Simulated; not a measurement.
## Levels of theory for Al₂ZnS₄ (Fd-3m)

All numbers come from a PAW code. Calculated for a static, non-magnetic cell.

Al₂ZnS₄ (Fd-3m) from a database of computed structures, relaxed with r2SCAN. It is cubic, Fd-3m (No. 227); conventional cell a = 10.016 Å, 17.94 Å³ an atom. Al has 6 S at 2.41 Å; Zn has 4 S at 2.33 Å; S has 1 Zn at 2.33 Å and 3 Al at 2.41 Å.

Relaxed lattice by functional, symmetry kept:

| functional | k mesh | a (Å) | volume (Å³/atom) |
| --- | --- | --- | --- |
| PBE | 4×4×4 | 10.088 | 18.33 |
| r2SCAN | 4×4×4 | 10.016 | 17.94 |

Gaps on the r2SCAN cell, each the least over its mesh and the special points:
```
 level  k mesh  gap (eV)      kind           edges  least direct gap (eV)
r2SCAN   4×4×4      2.92  indirect  K–Γ (0.56) → Γ                   2.94
 HSE06   4×4×4      3.43  indirect  K–Γ (0.56) → Γ                   3.46
  PBE0   4×4×4      4.14  indirect  K–Γ (0.56) → Γ                   4.17
```
Wave cutoffs: 420 eV, 500 eV (r2SCAN).
Points off the special ones are mesh points or PBE's searched band edges, reused at the other levels. PBE's own run along the path (2.49 eV) came before the search for the edges and missed one, so it isn't listed.

With HSE06 the valence top lies at K–Γ (0.56 of the way from K) and the conduction bottom at Γ, 3.43 eV higher; the smallest vertical gap, at Γ, is 3.46 eV.

Direct and least gap lie within 0.04 eV at some levels, so the kind of gap isn't settled.

r2SCAN (ground state on 4×4×4): ε∞: 5.81 in all directions. Born charges, averaged over directions: Al +3.05, Zn +2.22, S -2.08 e. The program notes that the ground state's band table doesn't vouch for all the bands that the response reads.

Cost: 7 timed runs behind this (inputs of 14 atoms) needed 9.2 s to 2.5 min of wall time each (median 24 s), on one NVIDIA H100 GPU, with 2 threads of AMD EPYC 7R13 (Zen 3). For example: PBE band structure, 9.2 s; PBE relaxation, 10 s; r2SCAN single point, 10 s; r2SCAN relaxation, 24 s; PBE0 single point, 1.8 min; HSE06 single point, 2.5 min. This isn't a like-for-like benchmark. The hosts were shared, so the times are rough. The program was a development build.
